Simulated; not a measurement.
# ZrSiO4: from supercell energies to defect levels (Si on the O site)

Level of theory: DFT PBE, scalar-relativistic, plane waves, PAW. Settings: 420 eV cutoff, 2×2×2 k-mesh, shifted by half a step, Gaussian smearing of 0.01 eV, collinear spin in charge -1 alone.

Host crystal, relaxed:

```
Zr Si O
1.0
    -3.33876    3.33876    3.01174
     3.33876   -3.33876    3.01174
     3.33876    3.33876   -3.01174
Zr Si O
2 2 8
Direct
  0.00000 0.00000 0.00000
  0.75000 0.25000 0.50000
  0.50000 0.50000 0.00000
  0.25000 0.75000 0.50000
  0.13591 0.31967 0.81624
  0.06967 0.75342 0.68376
  0.06967 0.38591 0.31624
  0.50342 0.31967 0.18376
  0.68033 0.49658 0.81624
  0.61409 0.93033 0.68376
  0.24658 0.93033 0.31624
  0.68033 0.86409 0.18376
```

The Si on the O site was set at (0.136, 0.320, 0.816) of the host cell, in a supercell of 48 sites (537 Å³), relaxed at fixed cell in each charge q. The host's Kohn–Sham gap is 4.59 eV and its static dielectric constant 13.6 (mean). For each charge: the supercell's free energy over the neutral one with q electrons exchanged at the valence band top, F(q) − F(0) + qE_v; the image-charge term; and the term that aligns the potential far from the defect with the host's.

```csv
q,F(q) − F(0) + qE_v (eV),image charge (eV),alignment (eV)
0,0.000,0.000,0.000
-1,3.335,0.189,-0.280
-2,7.185,0.755,-0.596
```

Q: Add the terms and find the levels between neighbouring charges, ε(q/q′) = [A(q′) − A(q)]/(q − q′), with and without the two corrections.

A: A(q): 0.000 eV for 0, 3.243 eV for -1, 7.343 eV for -2.
```tsv
level	corrected (eV over E_v)	uncorrected (eV)
(0/-1)	3.24	3.33
(-1/-2)	4.10	3.85
```

As a check, a point charge in a simple cubic cell of this volume has q²αe²/(2εL) = 0.185 q² eV (e² = 14.40 eV Å, α = 2.837, L = 8.13 Å); the shape of the real cell and the anisotropy of ε can change it somewhat. The term grows as q², so it pushes donor levels down and acceptor levels up. The program doubts the alignment for q = -1, -2, so levels beside it are uncertain by about that term.

Q: Which of these charges is lowest with the Fermi level at the valence band top, at mid-gap and at the conduction band bottom?

A: The line A(q) + qE_F that lies lowest gives the charge: 0 at E_F = 0.00 eV, 0 at E_F = 2.30 eV, -2 at E_F = 4.59 eV. Charges beyond those computed could lie lower near the band edges.

Q: The neutral defect forms at 11.03 eV with atoms taken from and returned to the elements. What are the formation energies at those three Fermi levels, and what share of sites would hold the defect at 1200 K with E_F at mid-gap, if the host still stood at that temperature?

A: E_f = E_f(0) + A(q) + qE_F = 11.03, 11.03, 9.20 eV. In the dilute limit the share is exp(−E_f/k_BT) = exp(−11.035/0.1034) = 4.5×10⁻⁴⁷, leaving out degeneracy and vibrational entropy. Both elements stand at their elemental potentials, a limit that the host or competing compounds often put out of reach. The small cell and the narrow Kohn–Sham gap leave errors of tenths of an eV or more, which change the share by orders of magnitude.

Putting silicon on an oxygen site is very costly at the chosen elemental potentials: the neutral defect takes 11.03 eV, and even with the Fermi level at the conduction band bottom 9.20 eV remains. The likely reason is that a cation-forming atom replaces a small, electronegative anion, so strong Si–O and Zr–O bonds give way to weaker contacts among electropositive atoms. Oxygen-poor conditions would lower this cost, so the tiny equilibrium share doesn't carry over to reducing growth.

Both acceptor levels fall in the upper part of the computed gap, which tentatively suggests that added electrons enter high-lying silicon 3p states, perhaps mixed with zirconium 4d, rather than oxygen-like valence states. Their order would leave the singly negative charge a window of stability, but the uncertain alignment makes its width unreliable. The neutral state's preference at mid-gap holds only against negative charges: silicon here probably keeps electrons it could readily give up, so donor levels may lie deep in the gap.

Timing: 7 of the runs behind this (inputs of 2 to 48 atoms) needed 1.4 s to 4.5 min of wall time each (median 39 s), on 1 to 4 threads of Arm Neoverse N1 or Arm Neoverse V1 (where recorded). Of these: PBE single point, 15 s on 4 threads; PBE relaxation (3 runs), 2.2 to 4.5 min each on 4 threads. Launch command of the longest: `dft run input.yaml --threads 4 --pin off --max-ram 10240MiB --backend cpu --events-out ev --progress --plain --runs-dir out`. This isn't a like-for-like benchmark. Some machines were shared, and the program was a development build.
